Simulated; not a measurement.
A crystal relaxed with r2SCAN has space group Pnma (No. 62) and a = 8.624 Å, b = 3.838 Å, c = 13.966 Å.

| atom | site | x | y | z |
| --- | --- | --- | --- | --- |
| Sr | 4c | 0.0637 | 0.2500 | 0.1802 |
| Xx | 4c | 0.6731 | 0.7500 | 0.0561 |
| S | 4c | 0.6636 | 0.7500 | 0.4847 |
| S | 4c | 0.2077 | 0.2500 | 0.7846 |
| S | 4c | 0.4868 | 0.2500 | 0.1055 |

With r2SCAN the gap is 0.91 eV and direct, at Γ. With HSE06 the gap is 1.39 eV and direct, at Γ. With PBE the gap is 0.60 eV and direct, at Γ. Meshes: r2SCAN 4×6×2, HSE06 2×4×2, PBE 4×6×2. r2SCAN's ε∞ is 6.3, 7.7 and 6.3 along x, y and z.

**Question.** Which element is Xx?
A. Hf
B. Zr
C. Ti
D. Sn

**Answer.** B. Xx is Zr: a 20-atom cell of SrZrS₃ (Pnma) from a materials database. Sr has 8 S at 3.07–3.36 Å; Zr has 6 S at 2.45–2.64 Å; S has 2 Zr at 2.58 Å and 3 Sr at 3.12–3.36 Å; S has 1 Zr at 2.45 Å and 4 Sr at 3.07–3.11 Å; S has 3 Zr at 2.60–2.64 Å and 1 Sr at 3.07 Å.

The values are computed, spin-unpolarised, and not measurements.

The meshes of the hybrids are coarse, so their gaps aren't converged to the digits shown.

For a response run the program warns that the ground state's bands aren't all converged, so ε∞ carries an extra error.

Timing: 7 timed runs behind this (inputs of 20 atoms) took 8.9 s to 2.9 min of wall time each (median 32 s), on one NVIDIA H100 GPU, with 2 threads of AMD EPYC 7R13 (Zen 3). Of these: r2SCAN single point, 8.9 s; HSE06 single point, 2 min. Each time covers all that its run computed. The hosts were shared, so the times are rough. The program was a development build.
